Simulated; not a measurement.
# Si3N4 with a defect (Se on an N site): a single-point run

Wanted: field gradients for Si3N4 with a defect (Se on an N site).

Computed with an electronic-structure code (DFT, PBE, plane-wave PAW, default files, scalar-relativistic, unless a step's input says otherwise).

1 further run of the same task is left out (set aside as unsound or not needed).

### Step 1. The system as given

It takes space group Pm (No. 6, monoclinic). Conventional cell: a = 7.604 Å, b = 8.719 Å, c = 7.604 Å, α = 90.00°, β = 120.00°, γ = 90.00°. Around Si (site symmetry m) lie 3 N at 1.73 to 1.74 Å and 1 Se at 1.74 Å. Around Si (site symmetry 1) lie 4 N at 1.73 to 1.74 Å. Around Si (site symmetry m) lie 4 N at 1.73 to 1.74 Å. Only part of the 28 independent sites is listed.

The input asks for a charge of +1 e on the cell.

Structure file:

```cif
data_structure
_symmetry_space_group_name_H-M 'Pm'
_symmetry_Int_Tables_number 6
_cell_length_a 7.6044
_cell_length_b 8.7189
_cell_length_c 7.6044
_cell_angle_alpha 90.000
_cell_angle_beta 120.000
_cell_angle_gamma 90.000
_cell_volume 436.64
loop_
_atom_site_label
_atom_site_type_symbol
_atom_site_symmetry_multiplicity
_atom_site_Wyckoff_symbol
_atom_site_fract_x
_atom_site_fract_y
_atom_site_fract_z
_atom_site_occupancy
Si1 Si 1 b 0.40608 0.50000 0.23152 1
Si2 Si 2 c 0.40608 0.16667 0.23152 1
Si3 Si 2 c 0.17456 0.33333 0.40608 1
Si4 Si 1 a 0.17456 0.00000 0.40608 1
Si5 Si 1 b 0.76848 0.50000 0.17456 1
Si6 Si 2 c 0.76848 0.16667 0.17456 1
Si7 Si 2 c 0.59392 0.33333 0.76848 1
Si8 Si 1 a 0.59392 0.00000 0.76848 1
Si9 Si 1 b 0.82544 0.50000 0.59392 1
Si10 Si 2 c 0.82544 0.16667 0.59392 1
Si11 Si 2 c 0.23152 0.33333 0.82544 1
Si12 Si 1 a 0.23152 0.00000 0.82544 1
Se1 Se 1 b 0.29974 0.50000 0.96950 1
N1 N 2 c 0.29974 0.16667 0.96950 1
N2 N 2 c 0.33024 0.33333 0.29974 1
N3 N 1 a 0.33024 0.00000 0.29974 1
N4 N 1 b 0.03050 0.50000 0.33024 1
N5 N 2 c 0.03050 0.16667 0.33024 1
N6 N 2 c 0.70026 0.33333 0.03050 1
N7 N 1 a 0.70026 0.00000 0.03050 1
N8 N 1 b 0.66976 0.50000 0.70026 1
N9 N 2 c 0.66976 0.16667 0.70026 1
N10 N 2 c 0.96950 0.33333 0.66976 1
N11 N 1 a 0.96950 0.00000 0.66976 1
N12 N 1 b 0.66667 0.50000 0.33333 1
N13 N 2 c 0.66667 0.16667 0.33333 1
N14 N 2 c 0.33333 0.33333 0.66667 1
N15 N 1 a 0.33333 0.00000 0.66667 1
```

### Step 2. The run

input.yaml

```yaml
crystal:
  lattice:
    - [7.6044, 0.0, 0.0]
    - [-3.8022, 6.5856035805, 0.0]
    - [0.0, 0.0, 8.7189]
  atoms:
    - { symbol: Si, position: [0.768477, 0.174557, 0.0833333333] }
    - { symbol: Si, position: [0.768477, 0.174557, 0.4166666667] }
    - { symbol: Si, position: [0.768477, 0.174557, 0.75] }
    - { symbol: Si, position: [0.59392, 0.768477, 0.25] }
    - { symbol: Si, position: [0.59392, 0.768477, 0.5833333333] }
    - { symbol: Si, position: [0.59392, 0.768477, 0.9166666667] }
    - { symbol: Si, position: [0.825443, 0.59392, 0.0833333333] }
    - { symbol: Si, position: [0.825443, 0.59392, 0.4166666667] }
    - { symbol: Si, position: [0.825443, 0.59392, 0.75] }
    - { symbol: Si, position: [0.231523, 0.825443, 0.25] }
    - { symbol: Si, position: [0.231523, 0.825443, 0.5833333333] }
    - { symbol: Si, position: [0.231523, 0.825443, 0.9166666667] }
    - { symbol: Si, position: [0.40608, 0.231523, 0.0833333333] }
    - { symbol: Si, position: [0.40608, 0.231523, 0.4166666667] }
    - { symbol: Si, position: [0.40608, 0.231523, 0.75] }
    - { symbol: Si, position: [0.174557, 0.40608, 0.25] }
    - { symbol: Si, position: [0.174557, 0.40608, 0.5833333333] }
    - { symbol: Si, position: [0.174557, 0.40608, 0.9166666667] }
    - { symbol: Se, position: [0.0305, 0.33024, 0.0833333333] }
    - { symbol: "N", position: [0.0305, 0.33024, 0.4166666667] }
    - { symbol: "N", position: [0.0305, 0.33024, 0.75] }
    - { symbol: "N", position: [0.70026, 0.0305, 0.25] }
    - { symbol: "N", position: [0.70026, 0.0305, 0.5833333333] }
    - { symbol: "N", position: [0.70026, 0.0305, 0.9166666667] }
    - { symbol: "N", position: [0.66976, 0.70026, 0.0833333333] }
    - { symbol: "N", position: [0.66976, 0.70026, 0.4166666667] }
    - { symbol: "N", position: [0.66976, 0.70026, 0.75] }
    - { symbol: "N", position: [0.9695, 0.66976, 0.25] }
    - { symbol: "N", position: [0.9695, 0.66976, 0.5833333333] }
    - { symbol: "N", position: [0.9695, 0.66976, 0.9166666667] }
    - { symbol: "N", position: [0.29974, 0.9695, 0.0833333333] }
    - { symbol: "N", position: [0.29974, 0.9695, 0.4166666667] }
    - { symbol: "N", position: [0.29974, 0.9695, 0.75] }
    - { symbol: "N", position: [0.33024, 0.29974, 0.25] }
    - { symbol: "N", position: [0.33024, 0.29974, 0.5833333333] }
    - { symbol: "N", position: [0.33024, 0.29974, 0.9166666667] }
    - { symbol: "N", position: [0.6666666667, 0.3333333333, 0.0833333333] }
    - { symbol: "N", position: [0.6666666667, 0.3333333333, 0.4166666667] }
    - { symbol: "N", position: [0.6666666667, 0.3333333333, 0.75] }
    - { symbol: "N", position: [0.3333333333, 0.6666666667, 0.25] }
    - { symbol: "N", position: [0.3333333333, 0.6666666667, 0.5833333333] }
    - { symbol: "N", position: [0.3333333333, 0.6666666667, 0.9166666667] }
total_charge: 1
kpoints:
  mp_grid: { grid: [3, 3, 2] }
scf:
  occupation: { method: fermi_dirac, width: 0.01 }
  max_iter: 100
hamiltonian:
  xc: pbe
  pseudopotentials: { kind: paw }
output:
  forces: true
  stress: true
  populations: true
  efg:
    quadrupole_moments_barn: { "N": 0.02044 }
    contact_densities: true
```

Launch:

```console
$ dft run input.yaml --threads 1 --pin off --max-ram 3072MiB --backend cpu --events-out ev --progress --plain --runs-dir out
```

Log:

```text
Error: YAML parse error: error: line 53 column 3: unknown field `occupation`, expected one of max_iter, algorithm, n_extra_bands, self_checks, convergence, lower_state_search, omitted_lower_state_checks, lower_solution_reach, mixing, occupations, eigensolver, initial_density, exx
  --> <input>:53:3
   |
51 |   mp_grid: { grid: [3, 3, 2] }
52 | scf:
53 |   occupation: { method: fermi_dirac, width: 0.01 }
   |   ^ unknown field `occupation`, expected one of max_iter, algorithm, n_extra_bands, self_checks, convergence, lower_state_search, omitted_lower_state_checks, lower_solution_reach, mixing, occupations, eigensolver, initial_density, exx
54 |   max_iter: 100
55 | hamiltonian:
   |
```

Run time: 0.02 s. Hardware: 1 thread of Intel Xeon Platinum 8488C (Sapphire Rapids), shared host; peak memory 0.06 GiB.

### Step 3. What went wrong

Nothing was computed: the input was turned down at the start. Its message: «line 53 column 3: unknown field `occupation`, expected one of max_iter, algorithm, n_extra_bands, self_checks, convergence, ...»

The parser met a name that isn't among its keywords: a slip in spelling.

What to do: correct the name of the key.

### Step 4. Results

| quantity | value |
| --- | --- |
| ending | refused |
| cause | a misspelt key |

Nothing from this run should be quoted.
